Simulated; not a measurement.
Strain response of VFe

All numbers below come from DFT PBEsol, scalar-relativistic, plane waves, PAW. (420 eV cutoff, 14×14×14 k-mesh, Gaussian smearing of 0.10 eV, collinear spin)

Starting point, cell and atoms relaxed:

```xyz
2
Lattice="2.8389 0.0000 0.0000 0.0000 2.8389 0.0000 0.0000 0.0000 2.8389" Properties=species:S:1:pos:R:3 pbc="T T T"
V     1.4194    1.4194    1.4194
Fe    0.0000    0.0000    0.0000
```

Deformation: uniaxial strain along a, with the lengths of b and c and the atoms relaxed and the angles held, all within the symmetry that the strain leaves. Energies are extrapolated to zero smearing.

| strain (%) | ΔE (meV/atom) | a (Å) | b (Å) | c (Å) | moment (μB/cell) |
| --- | --- | --- | --- | --- | --- |
| -6.0 | 18.8 | 2.669 | 2.905 | 2.905 | 0.70 |
| -4.0 | 7.3 | 2.725 | 2.884 | 2.884 | 0.72 |
| -2.0 | 1.5 | 2.782 | 2.862 | 2.862 | 0.76 |
| +0.0 | 0.0 | 2.839 | 2.839 | 2.839 | 0.77 |
| +2.0 | 1.4 | 2.896 | 2.815 | 2.815 | 0.77 |
| +4.0 | 6.2 | 2.952 | 2.791 | 2.791 | 0.75 |
| +6.0 | 13.4 | 3.009 | 2.765 | 2.765 | 0.72 |

(1) Does one stiffness describe the whole range?

(2) How does the free axis b answer a small strain?

## Answers

(1) No: the innermost pair of points gives (1/V) d²E/dε² = 102 GPa and a cubic fit over all points 127 GPa, so terms beyond the third order count over this range.

(2) Between the innermost points its strain is -0.42 times the applied one.

Wall times with 2 atoms in the input, where recorded: PBEsol single point, 21 s; PBEsol cell relaxation (6 runs), 59 to 88 s each. They ran on one thread (processor not recorded). This isn't a like-for-like benchmark. The program was a development build.
